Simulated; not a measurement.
Write the native input for the program that does the following.

* Task: relaxation of cell and atoms
* Functional: RPBE
* Potentials or basis: built-in PAW
* Cutoff: 420 eV (not typed: the program's choice for these potentials)
* k mesh: 9 × 9 × 9
* Occupations: fermi-dirac, width 0.05 eV
* Spin: no spin polarisation

The system is As.

```
As
1.0
     1.88080    1.08588    3.51406
    -1.88080    1.08588    3.51406
     0.00000   -2.17176    3.51406
As
2
Cartesian
  0.0000 0.0000 2.3825
  0.0000 0.0000 8.1597
```

One way to write it, as run:

input.yaml

```yaml
crystal:
  lattice:
    - [1.8807968987, 1.0858785957, 3.5140619945]
    - [-1.8807968987, 1.0858785957, 3.5140619945]
    - [0.0, -2.1717571915, 3.5140619945]
  atoms:
    - { symbol: As, position: [0.226, 0.226, 0.226] }
    - { symbol: As, position: [0.774, 0.774, 0.774] }
hamiltonian:
  xc: rpbe
  pseudopotentials: { kind: paw }
kpoints:
  mp_grid: { grid: [9, 9, 9] }
scf:
  occupations: { method: fermi_dirac, width: 0.05 }
output:
  forces: true
  stress: true
  eigenvalues: true
  write_density: true
  write_potential: true
  elf: true
  volumetric_format: npy
relax:
  f_tol: 0.01
  max_steps: 40
  cell: { stress_tol: 0.05 }
```

Potentials or basis: built-in PAW.

The run is started by

```console
$ dft run input.yaml --threads 2 --pin off --max-ram 5632MiB --backend cpu --events-out ev --progress --plain --runs-dir out
```

It gave:

```json
{
 "Relaxed volume": "39.81 Å³/atom",
 "Relaxed cell": "a = 7.227 Å, b = 7.227 Å, c = 7.227 Å, α = 29.23°, β = 29.23°, γ = 29.23°",
 "Space group after relaxing (to 0.05 Å)": "R-3m (No. 166)",
 "Energy gained by relaxing": "107.2 meV/atom",
 "Ionic steps": "37",
 "Pressure after relaxing": "0.0 GPa",
 "Band gap on the k mesh": "1.66 eV, indirect (least direct gap 1.82 eV)"
}
```

Caveat: the volume moved by over 15 %; odd divisions of the mesh miss points on the zone boundary, where band edges often lie, so the gap on the mesh can be too wide; the plane-wave basis is chosen anew once the cell has moved, so the energies of steps on either side of that aren't comparable; the volume moved by +85 % from the deposited cell, more than functionals usually miss; the PAW data sets come from PBE, with cores solved anew for the run's functional, which leaves a small shift of forces and pressure.

Run time: 89 s on 2 threads of Arm Neoverse V2 (shared host), peak memory 0.5 GiB.
